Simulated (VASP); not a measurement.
A calculation with VASP 6.6.1 of NaWO3 (native input, structure from a POSCAR):

INCAR

```
SYSTEM = NaWO3
PREC = Accurate ; ENCUT = 520
EDIFF = 1E-7 ; ISMEAR = 0
SIGMA = 0.05 ; LREAL = .False.
LASPH = .True. ; NELM = 100
ALGO = Fast ; ISIF = 2
LWAVE = .False. ; LCHARG = .False.
GGA = PS ; NBANDS = 28
```

File KPOINTS:

```
regular mesh
0
Gamma
  7 7 7
  0 0 0
```

Contents of POSCAR:

```
NaWO3
3.86
    1.000000000000      0.000000000000      0.000000000000
    0.000000000000      1.000000000000      0.000000000000
    0.000000000000      0.000000000000      1.000000000000
W Na O
1 1 3
Direct
    0.5000000000      0.5000000000      0.5000000000
    0.0000000000      0.0000000000      0.0000000000
    0.5000000000      0.0000000000      0.5000000000
    0.0000000000      0.5000000000      0.5000000000
    0.5000000000      0.5000000000      0.0000000000
```

Potentials or basis: VASP PAW PBE potentials, release 54 (W_sv, Na_pv, O).

Command:

```console
$ cat potpaw_PBE.54/W_sv/POTCAR potpaw_PBE.54/Na_pv/POTCAR potpaw_PBE.54/O/POTCAR > POTCAR
$ mpirun -np 1 vasp_std > vasp.out
```

Question: Write the same calculation in another form: ASE script, structure from a P1 CIF.

Answer: As run:

The input run.py:

```python
from ase.calculators.vasp import Vasp
from ase.dft.bandgap import bandgap
from ase.io import read

atoms = read('NaWO3.cif')
calc = Vasp(
    directory='calc',
    xc='pbesol',
    pp='PBE',
    setups={'base': 'minimal', 'W': '_sv', 'Na': '_pv'},
    pp_version='54',
    prec='Accurate',
    encut=520,
    ediff=1e-07,
    ismear=0,
    sigma=0.05,
    lreal=False,
    lasph=True,
    nelm=80,
    algo='Normal',
    isif=2,
    lwave=False,
    lcharg=False,
    kpts=[7, 7, 7],
    gamma=True,
    nbands=28,
)
atoms.calc = calc

print('energy (eV):', atoms.get_potential_energy())
print('free energy (eV):', atoms.get_potential_energy(force_consistent=True))
print('forces (eV/A):')
print(atoms.get_forces())
print('stress (eV/A^3, Voigt):', atoms.get_stress())
print('Fermi level (eV):', calc.get_fermi_level())
gap, top, bottom = bandgap(calc)
print('band gap (eV):', gap, 'from (spin, k, band)', top, 'to', bottom)
```

Contents of NaWO3.cif:

```cif
data_NaWO3
_cell_length_a 3.86000000
_cell_length_b 3.86000000
_cell_length_c 3.86000000
_cell_angle_alpha 90.00000000
_cell_angle_beta 90.00000000
_cell_angle_gamma 90.00000000
_space_group_name_H-M_alt 'P1'
_space_group_name_Hall 'P 1'
_space_group_IT_number 1
loop_
_space_group_symop_operation_xyz
'x,y,z'
loop_
_atom_site_label
_atom_site_type_symbol
_atom_site_symmetry_multiplicity
_atom_site_Wyckoff_symbol
_atom_site_fract_x
_atom_site_fract_y
_atom_site_fract_z
_atom_site_occupancy
W1 W 1 a 0.5000000000 0.5000000000 0.5000000000 1
Na1 Na 1 a 0.0000000000 0.0000000000 0.0000000000 1
O1 O 1 a 0.5000000000 0.0000000000 0.5000000000 1
O2 O 1 a 0.0000000000 0.5000000000 0.5000000000 1
O3 O 1 a 0.5000000000 0.5000000000 0.0000000000 1
```

Potentials or basis: VASP PAW PBE potentials, release 54 (W_sv, Na_pv, O).

Command:

```bash
$ python run.py
```

Both were run:

|  | native input, structure from a POSCAR | ASE script, structure from a P1 CIF |
| --- | --- | --- |
| Pressure | 4.1 GPa | 4.1 GPa |
| Band gap on the k mesh | none (metal or under the smearing width) | none (metal or under the smearing width) |

Keys that steer only the numerical path or the files written may differ.

Caveat: the PAW data sets were made with another functional, which shifts forces and pressure a little; an odd number of electrons without spin polarisation forces a metal; a magnetic or distorted state may lie lower.

Time and hardware: of two timed runs behind this (PBEsol single point; inputs of 5 atoms), the shorter needed 22 s of wall time and the longer 25 s, on one MPI rank of AMD EPYC 9R14 (Zen 4). The hosts were shared, so the times are rough.
